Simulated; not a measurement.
## Na2BeH4: Field gradients at the nuclei

The cell is a computed structure from the Materials Project (it need not be an observed phase), taken as it stands.

Space group P2_1/m (No. 11); a = 5.0056, b = 4.9398, c = 6.6863 Å, β = 100.78°.

```csv
site,Wyckoff,site symmetry,x,y,z
Na1,2e,m,0.7227,0.7500,0.0294
Na3,2e,m,0.2539,0.2500,0.4665
Be,2e,m,0.2793,0.7500,0.2176
H7,2e,m,0.9330,0.2500,0.6627
H8,2e,m,0.8229,0.2500,0.9977
H9,4f,1,0.5466,0.4803,0.7360
```

One atom of each set is listed.

Computed with an electronic-structure code: DFT, PBE, plane waves and PAW (field gradients read without the response of the frozen cores, which leaves them typically 4 to 6 % off), scalar-relativistic, 420 eV cutoff, Γ-centred 6×6×4 k-points, Fermi–Dirac smearing 0.02 eV.

C_Q = eQV_zz/h, which is 24.18 MHz for Q = 1 b and V_zz = 10²¹ V/m²; η = (V_xx − V_yy)/V_zz.

²³Na: I = 3/2, Q = 104.0 mb; 9Be: I = 3/2, Q = 52.88 mb; ²H: I = 1, Q = 2.858 mb. Quadrupole moments are those of Pyykkö's year-2017 table.

| site | atoms | first shell | V_zz (10²¹ V/m²) | η | C_Q (MHz) |
| --- | --- | --- | --- | --- | --- |
| Na1 | 2 | 9 H at 2.32–2.70 Å | -0.33 | 0.70 | -0.839 |
| Na3 | 2 | 7 H at 2.26–2.72 Å | 0.56 | 0.88 | 1.41 |
| Be | 2 | 4 H at 1.43–1.45 Å | 0.073 | 0.99 | 0.094 |
| H7 | 2 | 1 Be at 1.45 Å; also 4 Na at 2.26–2.72 Å | 0.92 | 0.05 | 0.064 |
| H8 | 2 | 1 Be at 1.43 Å; also 4 Na at 2.32–2.70 Å | 0.76 | 0.08 | 0.053 |
| H9 | 4 | 1 Be at 1.43 Å; also 4 Na at 2.26–2.52 Å | 0.74 | 0.01 | 0.051 |

At H7, H8 and H9 V_zz points along its bond to Be (within 3°) in each case.

Where η is near 1 the sign of V_zz means little.

Run time: the run behind this (14 atoms in its input) took 6.8 s on one thread of AMD EPYC 9R45 (Zen 5), with a peak memory of 0.55 GiB. Launch command: `dft run input.yaml --threads 1 --pin off --max-ram 3072MiB --backend cpu --events-out ev --progress --plain --runs-dir out`. The host was shared with other jobs. The program was a development build.
